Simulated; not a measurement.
Input and command of a calculation (plane waves; scalar-relativistic PAW potentials unless the input names others):

```yaml
crystal:
  lattice:
    - [5.7311230462, 0.0, 0.0]
    - [0.0, 6.1505445352, 0.0]
    - [0.0, 0.0, 2.8280712052]
  atoms:
    - { symbol: Ge, position: [0.1622230725, 0.6287993102, 0.0], spin: 2.0 }
    - { symbol: Ge, position: [0.8377769275, 0.3712006898, 0.0] }
    - { symbol: Ge, position: [0.3377769275, 0.1287993102, 0.5] }
    - { symbol: Ge, position: [0.6622230725, 0.8712006898, 0.5] }
    - { symbol: Pt, position: [0.0, 0.0, 0.0] }
    - { symbol: Pt, position: [0.5, 0.5, 0.5] }
basis:
  ecutwfc: 420
kpoints:
  mp_grid: { grid: [6, 6, 12] }
hamiltonian:
  xc: pbe
scf:
  occupations: { method: gaussian, width: 0.1 }
  max_iter: 100
output:
  forces: true
  eigenvalues: true
  stress: true
```

```bash
dft run input.yaml --threads 1 --pin off --max-ram 2560MiB --backend cpu --events-out ev --progress --plain --runs-dir out
```

**Question.** What will the program do with this input?

**Answer.** The program refuses it, because of a moment without spin polarisation (crystal.atoms[0].spin: not typed → 2.0). Without that key it is accepted.

Abridged log:
```
Error: inconsistent input (magnetization.spin_polarized): false but per-atom `spin:`, `per_species`, `initial_magnetization`, `magnetic_field`, or `spin_locking` is set
```